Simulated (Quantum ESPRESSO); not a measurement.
# InRh (Pm-3m) in Quantum ESPRESSO: convergence with SCF threshold

Aim: find how far SCF threshold must go before the results for InRh settle, at PBE. This setting moves, with any that are tied to it; all else stays.

Everything below comes from runs of Quantum ESPRESSO 7.5. Logs are shortened: lines on timing, memory, paths and dates and some standing lists are left out, and cuts for length are marked.

**1. The crystal as given**

The structure is cubic, space group Pm-3m (No. 221). The conventional cell has a = 3.196 Å, b = 3.196 Å, c = 3.196 Å, α = 90.00°, β = 90.00°, γ = 90.00°. In (site symmetry m-3m) is surrounded by 8 Rh at 2.77 Å. Rh (site symmetry m-3m) is surrounded by 8 In at 2.77 Å.

**2. With SCF threshold 0.001 Ry**

Input file pw.in:

```
&CONTROL
  calculation = 'scf'
  prefix = 'pwscf'
  outdir = './tmp'
  pseudo_dir = './pseudo'
  tprnfor = .true.
  tstress = .true.
  disk_io = 'nowf'
/
&SYSTEM
  ibrav = 0
  nat = 2
  ntyp = 2
  ecutwfc = 88
  nbnd = 22
  occupations = 'smearing'
  smearing = 'gaussian'
  degauss = 0.00367493
/
&ELECTRONS
  conv_thr = 0.001
  electron_maxstep = 120
  mixing_beta = 0.5
/
ATOMIC_SPECIES
In   114.8180 In.upf
Rh   102.9055 Rh.upf
CELL_PARAMETERS angstrom
   3.1960000000    0.0000000000    0.0000000000
   0.0000000000    3.1960000000    0.0000000000
   0.0000000000    0.0000000000    3.1960000000
ATOMIC_POSITIONS crystal
In     0.5000000000    0.5000000000    0.5000000000
Rh     0.0000000000    0.0000000000    0.0000000000
K_POINTS automatic
8 8 8 0 0 0
```

Potentials or basis: PseudoDojo 0.5 SR PBE standard.

Run with:

```
$ OMP_NUM_THREADS=1 pw.x -in pw.in > pw.out
```

Run time: 14 s. Hardware: 1 thread of Arm Neoverse V2, shared host; peak memory 0.08 GiB.

What came out:

| Property | Result |
| --- | --- |
| Free energy | -5000.6161 eV |
| Pressure | 8.2 GPa |
| Band gap on the k mesh | none (metal or under the smearing width) |

**3. With SCF threshold 0.0001 Ry**

Changes to pw.in since step 2:

```diff
@@ -20,3 +20,3 @@
 &ELECTRONS
-  conv_thr = 0.001
+  conv_thr = 0.0001
   electron_maxstep = 120
```

Potentials or basis: PseudoDojo 0.5 SR PBE standard.

Run with:

```
$ OMP_NUM_THREADS=1 pw.x -in pw.in > pw.out
```

Wall time 17 s (1 thread of Arm Neoverse V2, shared host); peak memory 0.08 GiB.

Results:

```
Free energy            : -5000.6164 eV
Pressure               : 6.6 GPa
Band gap on the k mesh : none (metal or under the smearing width)
```

**4. With SCF threshold 1e-05 Ry**

Changes to pw.in since step 3:

```diff
@@ -20,3 +20,3 @@
 &ELECTRONS
-  conv_thr = 0.0001
+  conv_thr = 1d-05
   electron_maxstep = 120
```

Run with:

```
$ OMP_NUM_THREADS=1 pw.x -in pw.in > pw.out
```

Wall time 17 s (1 thread of Arm Neoverse V2, shared host); peak memory 0.08 GiB.

Results:

| Property | Result |
| --- | --- |
| Free energy | -5000.6164 eV |
| Pressure | 6.6 GPa |
| Band gap on the k mesh | none (metal or under the smearing width) |

**5. With SCF threshold 1e-06 Ry**

Changes to pw.in since step 4:

```diff
@@ -20,3 +20,3 @@
 &ELECTRONS
-  conv_thr = 1d-05
+  conv_thr = 1d-06
   electron_maxstep = 120
```

Run with:

```
$ OMP_NUM_THREADS=1 pw.x -in pw.in > pw.out
```

It took 19 s on 1 thread of Arm Neoverse V2, shared host; peak memory 0.08 GiB.

What came out:

* Free energy: -5000.6164 eV
* Pressure: 6.8 GPa
* Band gap on the k mesh: none (metal or under the smearing width)

**6. With SCF threshold 1e-07 Ry**

Changes to pw.in since step 5:

```diff
@@ -20,3 +20,3 @@
 &ELECTRONS
-  conv_thr = 1d-06
+  conv_thr = 1d-07
   electron_maxstep = 120
```

Potentials or basis: PseudoDojo 0.5 SR PBE standard.

Run with:

```
$ OMP_NUM_THREADS=1 pw.x -in pw.in > pw.out
```

Run time: 22 s. Hardware: 1 thread of Arm Neoverse V2, shared host; peak memory 0.08 GiB.

Results (log left out):

```yaml
Free_energy: -5000.6164 eV
Pressure: 6.5 GPa
Band_gap_on_the_k_mesh: none (metal or under the smearing width)
```

**7. With SCF threshold 1e-08 Ry**

Changes to pw.in since step 6:

```diff
@@ -20,3 +20,3 @@
 &ELECTRONS
-  conv_thr = 1d-07
+  conv_thr = 1d-08
   electron_maxstep = 120
```

Run with:

```
$ OMP_NUM_THREADS=1 pw.x -in pw.in > pw.out
```

Wall time 26 s (1 thread of Arm Neoverse V2, shared host); peak memory 0.08 GiB.

The run converged. Its results:

```
Free energy            : -5000.6164 eV
Pressure               : 6.7 GPa
Band gap on the k mesh : none (metal or under the smearing width)
```

**8. With SCF threshold 1e-10 Ry**

Changes to pw.in since step 7:

```diff
@@ -20,3 +20,3 @@
 &ELECTRONS
-  conv_thr = 1d-08
+  conv_thr = 1d-10
   electron_maxstep = 120
```

Run with:

```
$ OMP_NUM_THREADS=1 pw.x -in pw.in > pw.out
```

Wall time 29 s (1 thread of Arm Neoverse V2, shared host); peak memory 0.08 GiB.

Results (log left out):

```yaml
Free_energy: -5000.6164 eV
Pressure: 6.6 GPa
Band_gap_on_the_k_mesh: none (metal or under the smearing width)
```

**9. With SCF threshold 1e-12 Ry**

Changes to pw.in since step 8:

```diff
@@ -20,3 +20,3 @@
 &ELECTRONS
-  conv_thr = 1d-10
+  conv_thr = 1d-12
   electron_maxstep = 120
```

Potentials or basis: PseudoDojo 0.5 SR PBE standard.

Run with:

```
$ OMP_NUM_THREADS=1 pw.x -in pw.in > pw.out
```

pw.out:

```text
This program is part of the open-source Quantum ESPRESSO suite
     for quantum simulation of materials; please cite
[... 9 lines left out ...]
     --------------------
     sticks:   dense  smooth     PW     G-vecs:    dense   smooth      PW
     Sum        1033    1033    301                24573    24573    3959

     Using Slab Decomposition

     bravais-lattice index     =            0
     lattice parameter (alat)  =       6.0396  a.u.
     unit-cell volume          =     220.3012 (a.u.)^3
     number of atoms/cell      =            2
     number of atomic types    =            2
     number of electrons       =        30.00
     number of Kohn-Sham states=           22
     kinetic-energy cutoff     =      88.0000  Ry
     charge density cutoff     =     352.0000  Ry
     scf convergence threshold =      1.0E-12
     mixing beta               =       0.5000
     number of iterations used =            8  plain     mixing
     Exchange-correlation= PBE
                           (   1   4   3   4   0   0   0)

     celldm(1)=   6.039565  celldm(2)=   0.000000  celldm(3)=   0.000000
     celldm(4)=   0.000000  celldm(5)=   0.000000  celldm(6)=   0.000000

     crystal axes: (cart. coord. in units of alat)
               a(1) = (   1.000000   0.000000   0.000000 )
               a(2) = (   0.000000   1.000000   0.000000 )
               a(3) = (   0.000000   0.000000   1.000000 )

     reciprocal axes: (cart. coord. in units 2 pi/alat)
               b(1) = (  1.000000  0.000000  0.000000 )
               b(2) = (  0.000000  1.000000  0.000000 )
               b(3) = (  0.000000  0.000000  1.000000 )

     PseudoPot. # 1 for In read from file:
     In.upf
     Pseudo is Norm-conserving + core correction, Zval = 13.0
     Generated using ONCVPSP code by D. R. Hamann
     Using radial grid of 1964 points,  6 beta functions with:
                l(1) =   0
                l(2) =   0
                l(3) =   1
                l(4) =   1
                l(5) =   2
                l(6) =   2

     PseudoPot. # 2 for Rh read from file:
     Rh.upf
     Pseudo is Norm-conserving + core correction, Zval = 17.0
     Generated using ONCVPSP code by D. R. Hamann
     Using radial grid of 1568 points,  6 beta functions with:
                l(1) =   0
                l(2) =   0
                l(3) =   1
                l(4) =   1
                l(5) =   2
                l(6) =   2

     atomic species   valence    mass     pseudopotential
     In               13.00   114.81800     In( 1.00)
     Rh               17.00   102.90550     Rh( 1.00)

     48 Sym. Ops., with inversion, found

   Cartesian axes

     site n.     atom                  positions (alat units)
         1        In     tau(   1) = (   0.5000000   0.5000000   0.5000000  )
         2        Rh     tau(   2) = (   0.0000000   0.0000000   0.0000000  )

     number of k points=    35  Gaussian smearing, width (Ry)=  0.0037
                       cart. coord. in units 2pi/alat
        k(    1) = (   0.0000000   0.0000000   0.0000000), wk =   0.0039062
        k(    2) = (   0.0000000   0.0000000   0.1250000), wk =   0.0234375
        k(    3) = (   0.0000000   0.0000000   0.2500000), wk =   0.0234375
        k(    4) = (   0.0000000   0.0000000   0.3750000), wk =   0.0234375
        k(    5) = (   0.0000000   0.0000000  -0.5000000), wk =   0.0117188
        k(    6) = (   0.0000000   0.1250000   0.1250000), wk =   0.0468750
[... 27 lines left out ...]
        k(   34) = (   0.3750000  -0.5000000  -0.5000000), wk =   0.0234375
        k(   35) = (  -0.5000000  -0.5000000  -0.5000000), wk =   0.0039062

     Dense  grid:    24573 G-vectors     FFT dimensions: (  40,  40,  40)

     Initial potential from superposition of free atoms

     starting charge      29.9955, renormalised to      30.0000
     Starting wfcs are   19 randomized atomic wfcs +    3 random wfcs

     Self-consistent Calculation

     iteration #  1     ecut=    88.00 Ry     beta= 0.50
     Davidson diagonalization with overlap
     ethr =  1.00E-02,  avg # of iterations =  3.7

     Threshold (ethr) on eigenvalues was too large:
     Diagonalizing with lowered threshold

     Davidson diagonalization with overlap
     ethr =  1.58E-04,  avg # of iterations =  2.9

     total energy              =    -367.53015495 Ry
     estimated scf accuracy    <       0.05053380 Ry
[... 78 lines left out ...]
     iteration # 13     ecut=    88.00 Ry     beta= 0.50
     Davidson diagonalization with overlap
     ethr =  1.00E-13,  avg # of iterations =  1.0

     End of self-consistent calculation

          k = 0.0000 0.0000 0.0000 (  3071 PWs)   bands (ev):

   -59.6214 -27.5364 -27.5364 -27.5364   3.4929   3.4929   3.9916   3.9916
     3.9916   8.1254  15.1909  15.1909  17.3538  17.3538  17.3538  23.2112
    23.2112  23.2112  29.5836  30.2960  30.2960  35.0408
[... 75 lines left out ...]
   -59.6146 -27.5970 -27.5865 -27.5264   3.6002   3.7100   3.8235   3.8462
     4.1843  12.2618  14.8127  16.1034  16.2184  16.6604  16.8492  18.3429
    22.1494  23.0208  28.7385  30.1964  30.8103  33.0882

          k = 0.0000-0.5000-0.5000 (  3048 PWs)   bands (ev):

   -59.6141 -27.5958 -27.5958 -27.5255   3.5570   3.7194   3.8151   3.8151
     4.2442  12.3665  15.5756  16.2446  16.2446  16.7867  16.7867  18.0633
    21.5073  22.2238  28.6082  30.3871  30.3871  34.0456

          k = 0.1250 0.1250 0.1250 (  3062 PWs)   bands (ev):
[... 49 lines left out ...]
   -59.6140 -27.5962 -27.5857 -27.5360   3.6131   3.7845   3.8009   3.8238
     4.1863  12.3876  14.7596  15.3797  16.0405  17.1913  17.7124  18.5754
    21.9870  23.1543  27.1002  29.4217  30.2939  32.9438

          k = 0.1250-0.5000-0.5000 (  3100 PWs)   bands (ev):

   -59.6135 -27.5951 -27.5951 -27.5351   3.5751   3.7945   3.7945   3.7957
     4.2457  12.5092  15.3405  15.3405  15.8604  17.9527  17.9527  18.0719
    21.2725  22.2412  27.3938  29.6437  29.6437  32.4848

          k = 0.2500 0.2500 0.2500 (  3082 PWs)   bands (ev):
[... 25 lines left out ...]
   -59.6128 -27.5941 -27.5837 -27.5589   3.6428   3.7476   3.7706   3.9655
     4.1920  12.7449  14.4299  14.6180  16.6021  17.5267  19.0321  19.2842
    21.4450  23.5946  25.2273  27.0112  28.8544  31.0137

          k = 0.2500-0.5000-0.5000 (  3072 PWs)   bands (ev):

   -59.6122 -27.5932 -27.5932 -27.5581   3.6179   3.7453   3.7453   3.9829
     4.2494  12.9197  14.4998  14.4998  16.6423  18.0928  19.5811  19.5811
    20.5248  22.3237  25.6174  27.9099  27.9099  29.6171

          k = 0.3750 0.3750 0.3750 (  3064 PWs)   bands (ev):
[... 7 lines left out ...]
   -59.6115 -27.5921 -27.5819 -27.5817   3.6651   3.7014   3.7182   4.1367
     4.2109  13.2202  14.0986  14.1430  17.4463  17.7720  19.7216  20.3139
    21.0653  23.9685  24.4436  25.0727  26.9870  28.6072

          k = 0.3750-0.5000-0.5000 (  3084 PWs)   bands (ev):

   -59.6109 -27.5913 -27.5913 -27.5810   3.6598   3.6968   3.6968   4.1742
     4.2531  13.4811  13.9739  13.9739  17.6235  18.1138  19.4498  21.4016
    21.4016  22.5705  24.5756  25.8464  25.8464  26.9625

          k =-0.5000-0.5000-0.5000 (  3112 PWs)   bands (ev):

   -59.6104 -27.5905 -27.5905 -27.5905   3.6768   3.6768   3.6768   4.2546
     4.2546  13.7951  13.7951  13.7951  18.1226  18.1226  18.8800  22.8708
    22.8708  22.8708  24.2714  24.2714  24.2714  25.6613

     the Fermi energy is    18.6081 ev

!    total energy              =    -367.53852639 Ry
     estimated scf accuracy    <          7.0E-14 Ry
     smearing contrib. (-TS)   =      -0.00016870 Ry
     internal energy E=F+TS    =    -367.53835769 Ry

     The total energy is F=E-TS. E is the sum of the following terms:
     one-electron contribution =     -81.24365167 Ry
     hartree contribution      =      65.74093866 Ry
     xc contribution           =     -78.18512265 Ry
     ewald contribution        =    -273.85052203 Ry

     convergence has been achieved in  13 iterations

     Forces acting on atoms (cartesian axes, Ry/au):

     atom    1 type  1   force =     0.00000000    0.00000000    0.00000000
     atom    2 type  2   force =     0.00000000    0.00000000    0.00000000

     Total force =     0.000000     Total SCF correction =     0.000000

     Computing stress (Cartesian axis) and pressure

          total   stress  (Ry/bohr**3)                   (kbar)     P=       66.37
   0.00045119   0.00000000   0.00000000           66.37        0.00        0.00
   0.00000000   0.00045119   0.00000000            0.00       66.37        0.00
   0.00000000   0.00000000   0.00045119            0.00        0.00       66.37

=------------------------------------------------------------------------------=
   JOB DONE.
=------------------------------------------------------------------------------=
```

Run time: 36 s. Hardware: 1 thread of Arm Neoverse V2, shared host; peak memory 0.08 GiB.

Results:

| Property | Result |
| --- | --- |
| Free energy | -5000.6164 eV |
| Pressure | 6.6 GPa |
| Band gap on the k mesh | none (metal or under the smearing width) |

**10. Result**

```
SCF threshold  energy less the tightest run, at zero smearing (meV/atom)  pressure (GPa)  SCF cycles  CPU time (s)  peak memory (GiB)
     0.001 Ry                                                       0.15            8.25           4            14               0.08
    0.0001 Ry                                                       0.02            6.60           5            17               0.08
     1e-05 Ry                                                       0.02            6.60           5            17               0.08
     1e-06 Ry                                                       0.00            6.75           6            19               0.08
     1e-07 Ry                                                       0.00            6.54           7            22               0.08
     1e-08 Ry                                                       0.00            6.66           9            26               0.08
     1e-10 Ry                                                       0.00            6.64          10            29               0.08
     1e-12 Ry                                                       0.00            6.64          13            36               0.08
```

Against the tightest run, the energy stays within 1 meV/atom from 0.001 Ry on; the pressure stays within 0.1 GPa from 1e-08 Ry on. The tightest run that finished is the yardstick and may itself not be fully converged.
